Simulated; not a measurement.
## Choice of functional: PaO

```
CELL_PARAMETERS angstrom
0.00000 2.46130 2.46130
2.46130 0.00000 2.46130
2.46130 2.46130 0.00000
ATOMIC_POSITIONS crystal
Pa 0.50000 0.50000 0.50000
O 0.00000 0.00000 0.00000
```

Atom numbers follow the list: Pa1, O2.

The cell is COD entry 1537781, as deposited and not checked against the literature; nothing was relaxed.

Where the f shell is localised, expect the real compound to differ from this run without U.

No spin–orbit coupling, which matters for the heavy atoms here.

One fixed cell is solved with several functionals by frozen-core PAW, scalar-relativistically. A positive pressure means that the functional wants a larger cell.

The PAW files were made with PBE; their cores are remade for each functional.

Settings: a Γ-centred 11×11×11 k mesh, Fermi–Dirac smearing of 0.01 eV, cutoff 420 eV, no spin polarisation.

Cutoffs: PBE 420 eV, LDA 420 eV, PBEsol 420 eV, r²SCAN 500 eV.

```json
{"setting": "PBE", "P (GPa)": "1.35", "lowest level at Γ above −25 eV, from the valence-band top or, without a gap, the Fermi level (eV)": "-21.04"}
{"setting": "LDA", "P (GPa)": "-9.92", "lowest level at Γ above −25 eV, from the valence-band top or, without a gap, the Fermi level (eV)": "-20.74"}
{"setting": "PBEsol", "P (GPa)": "-6.20", "lowest level at Γ above −25 eV, from the valence-band top or, without a gap, the Fermi level (eV)": "-20.93"}
{"setting": "r²SCAN", "P (GPa)": "?", "lowest level at Γ above −25 eV, from the valence-band top or, without a gap, the Fermi level (eV)": "?"}
```

Problem. Fill in "lowest level at Γ above −25 eV, from the valence-band top or, without a gap, the Fermi level (eV)" for the row "r²SCAN".

Solution. -22.45.

Problem. Give the missing entry: row "r²SCAN", column "P (GPa)".

Solution. 0.07.

Cost: 4 timed runs behind this (inputs of 2 atoms) took 6.6 to 28 s of wall time each, on one thread (processor not recorded). The program was a development build.
